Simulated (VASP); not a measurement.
BeS, 2 atoms in the cell. The typed cell holds 2 atoms: a = 3.429 Å, b = 3.429 Å, c = 3.429 Å, α = 60.00°, β = 60.00°, γ = 60.00°.  The cell isn't the ideal one: one atom moved.

- Program: VASP 6.6.1
- Task: single point
- Functional: PBE
- Potentials or basis: VASP PAW PBE potentials, release 64 (Be, S)
- Cutoff: 520 eV
- k mesh: 8 × 8 × 8
- Occupations: gaussian, width 0.02 eV
- Spin: no spin polarisation
- Dipole correction: no
- Further INCAR settings: ALGO = Normal; EDIFF = 1e-07; NBANDS = 11

Potentials or basis: VASP PAW PBE potentials, release 64 (Be, S).

Launch:

```sh
$ cat potpaw_PBE.64/Be/POTCAR potpaw_PBE.64/S/POTCAR > POTCAR
$ mpirun -np 1 vasp_std > vasp.out
```

Hardware: 1 thread of Intel(R) Xeon(R) 6975P-C (Granite Rapids), on a shared host.

Task: Estimate the wall time of this run.

Result: Wall time 40 s on 1 thread of Intel(R) Xeon(R) 6975P-C (Granite Rapids) (shared host), peak memory 0.2 GiB. Counts: scf iterations 14, k points 260.
